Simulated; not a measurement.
All numbers below come from DFT PBE, scalar-relativistic, plane waves, PAW. All cells share a 420 eV cutoff and Γ-centred k meshes spaced about 0.3 Å⁻¹ or finer (0.25 for metals, 2π included). No spin polarisation. Cell and atoms relax within the symmetry of the start, first on a coarse mesh.

One candidate of a structure search for BaTe was a random cell (P-6m2), with a guessed size:

```xyz
2
Lattice="4.7366 0.0000 0.0000 -2.3683 4.1020 0.0000 0.0000 0.0000 4.2574" Properties=species:S:1:pos:R:3 pbc="T T T"
Ba    0.0000    2.7347    0.0000
Te    2.3683    1.3673    2.1287
```

Question: Where does the relaxation end?

Answer: It goes from P-6m2 at 41.4 Å³/atom to P-6m2 at 44.1 Å³/atom, and is of the tungsten carbide type. Conventional cell: a = 4.808 Å, c = 4.410 Å. Ba is surrounded by 6 Te at 3.55 Å; Te has 6 Ba at 3.55 Å.

```yaml
crystal:
  lattice:
    - [4.80828, 0.00000, 0.00000]
    - [-2.40414, 4.16409, 0.00000]
    - [0.00000, 0.00000, 4.40975]
  atoms:
    - { symbol: Ba, position: [0.00000, 0.00000, 0.00000] }
    - { symbol: Te, position: [0.33333, 0.66667, 0.50000] }
```

Question: How far does this end lie above the lowest BaTe cell of the search, and what is that cell?

Answer: It lies 118 meV/atom above the lowest cell, into which a cell as deposited in COD also relaxes. That cell is of the rock salt type. Space group Fm-3m (No. 225), cubic, a = 7.067 Å. Ba is surrounded by 6 Te at 3.53 Å; Te has 6 Ba at 3.53 Å. Counting Te atoms around Ba (those within 1.25 times the shortest such distance or 1.15 times the sum of covalent radii, 1.27 where that leaves under three), the guess's end and the lowest cell both have Ba 6. The lowest cell has 44.1 Å³/atom and a gap of 1.66 eV on its mesh, against a gap of 1.52 eV for the guess's end.

Spin–orbit coupling, which can matter for Te, is left out. Kohn–Sham gaps at this level usually fall short of measured ones. The missing spin–orbit coupling can work the other way here. The guess's end is held by its symmetry and can be a saddle point. Forms with larger cells weren't tried and may lie lower. Some structure types and database cells were kept out of the candidates from the start, so a known form may be missing.

Timing: 7 of the runs behind this (PBE cell relaxation; inputs of 2 atoms) took 7 to 16 s of wall time each (median 9.8 s), on one thread of Intel Xeon Platinum 8259CL (Skylake/Cascade Lake). Launch command: `dft run input.yaml --threads 1 --pin off --max-ram 2560MiB --backend cpu --events-out ev --progress --plain --runs-dir out`. The hosts were shared, so the times are rough. The program was a development build.
